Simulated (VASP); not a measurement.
InTe:

```xyz
2
Lattice="0.0000 3.3178 3.3178 3.3178 0.0000 3.3178 3.3178 3.3178 0.0000" Properties=species:S:1:pos:R:3 pbc="T T T"
Te    3.3178    3.3178    3.3178
In    0.0000    0.0000    0.0000
```

The cell isn't the ideal one: volume scaled by 1.25.

```yaml
Program: VASP 6.6.1
Task: relaxation of cell and atoms
Functional: BLYP
Dispersion: D4
Potentials_or_basis: VASP PAW PBE potentials, release 64 (Te, In_d)
Cutoff: 600 eV
k_mesh: 8 × 8 × 8
Occupations: fermi-dirac, width 0.02 eV
Spin: no spin polarisation
```

At the start: pressure -4.4 GPa; volume 36.52 Å³/atom.

Question: Where does the relaxation end?

Answer: Over 5 steps the energy falls by 91.7 meV/atom and the volume is 30.96 Å³/atom (-15.2 %); space group Fm-3m (No. 225, to 0.05 Å).

Step by step:
```
step  energy change (eV)  largest force (eV/Å)  pressure (GPa)  volume (Å³)
   1              0.0000                0.0000           -4.44        73.05
   2             -0.1816                0.0000           -0.60        62.87
   3             -0.1834                0.0000           -0.06        61.97
   4             -0.1834                0.0000            0.09        61.76
   5             -0.1834                0.0000           -0.02        61.92
```

Final structure:
```
CELL_PARAMETERS angstrom
0.00000 3.13995 3.13995
3.13995 0.00000 3.13995
3.13995 3.13995 0.00000
ATOMIC_POSITIONS crystal
Te 0.50000 0.50000 0.50000
In 0.00000 0.00000 0.00000
```

Caveat: the PAW data sets were made with another functional, which shifts forces and pressure a little; pairwise dispersion overbinds metals, which lowers pressure and volume.

Timing: the BLYP+D4 cell relaxation behind this (2 atoms in its input) took 2.7 min of wall time on one MPI rank of Intel Xeon Platinum 8488C (Sapphire Rapids). The command was `mpirun -np 1 vasp_std > vasp.out`. The host was shared with other jobs, which can slow a run.
